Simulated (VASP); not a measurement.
The system is LiMnAs.

```xyz
6
Lattice="4.2630 0.0000 0.0000 0.0000 4.2630 0.0000 0.0000 0.0000 6.1790" Properties=species:S:1:pos:R:3 pbc="T T T"
As    2.1315    0.0000    1.4953
As    0.0000    2.1315    4.6837
Mn    2.1315    2.1315    0.0000
Mn    0.0000    0.0000    0.0000
Li    2.1315    2.1315    3.0895
Li    0.0000    0.0000    3.0895
```

```yaml
Program: VASP 6.6.1
Task: relaxation of cell and atoms
Functional: PBE
Potentials_or_basis: VASP PAW PBE potentials, release 64 (As, Mn_pv, Li_sv)
Cutoff: 600 eV
k_mesh: 5 × 5 × 4
Occupations: fermi-dirac, width 0.05 eV
Spin: collinear spin, antiferromagnetic start
Starting_moments: "[0.0, 0.0, 4.0, -4.0, 0.0, 0.0] μB"
Hubbard_terms: Mn d U = 6 eV
```

At the start: pressure 4.6 GPa; volume 18.72 Å³/atom.

Question: Where does the relaxation end?

Answer: Over 7 steps the energy falls by 25.7 meV/atom and the volume is 20.09 Å³/atom (+7.4 %); space group P4/nmm (No. 129, to 0.05 Å); moment 0.00 μB per cell.

Step by step:
| step | energy change (eV) | largest force (eV/Å) | pressure (GPa) | volume (Å³) |
| --- | --- | --- | --- | --- |
| 1 | 0.0000 | 0.7650 | 4.61 | 112.29 |
| 2 | -0.1509 | 0.0711 | -0.12 | 121.27 |
| 3 | -0.1509 | 0.0681 | -0.14 | 121.32 |
| 4 | -0.1528 | 0.0544 | -0.10 | 121.09 |
| 5 | -0.1544 | 0.0255 | 0.00 | 120.59 |
| 6 | -0.1545 | 0.0102 | -0.01 | 120.57 |
| 7 | -0.1545 | 0.0045 | -0.02 | 120.56 |

Final structure:
```cif
data_structure
_symmetry_space_group_name_H-M 'P 1'
_symmetry_Int_Tables_number 1
_cell_length_a 4.3959
_cell_length_b 4.3959
_cell_length_c 6.2386
_cell_angle_alpha 90.000
_cell_angle_beta 90.000
_cell_angle_gamma 90.000
_cell_volume 120.56
loop_
_atom_site_label
_atom_site_type_symbol
_atom_site_fract_x
_atom_site_fract_y
_atom_site_fract_z
_atom_site_occupancy
As1 As 0.50000 0.00000 0.25040 1
As2 As 0.00000 0.50000 0.74960 1
Mn1 Mn 0.50000 0.50000 0.00000 1
Mn2 Mn 0.00000 0.00000 0.00000 1
Li1 Li 0.50000 0.50000 0.50000 1
Li2 Li 0.00000 0.00000 0.50000 1
```

Caveat: the cutoff is under 1.25 times the usual one of these potentials, so pressure, stress and relaxed cells hold a basis-set (Pulay) error; the U is typed as a test and isn't derived for this compound.

The PBE+U cell relaxation behind this (6 atoms in its input) needed 7.5 min of wall time on one MPI rank of Intel Xeon Platinum 8488C (Sapphire Rapids). The command was `mpirun -np 1 vasp_std > vasp.out`. The host was shared with other jobs.
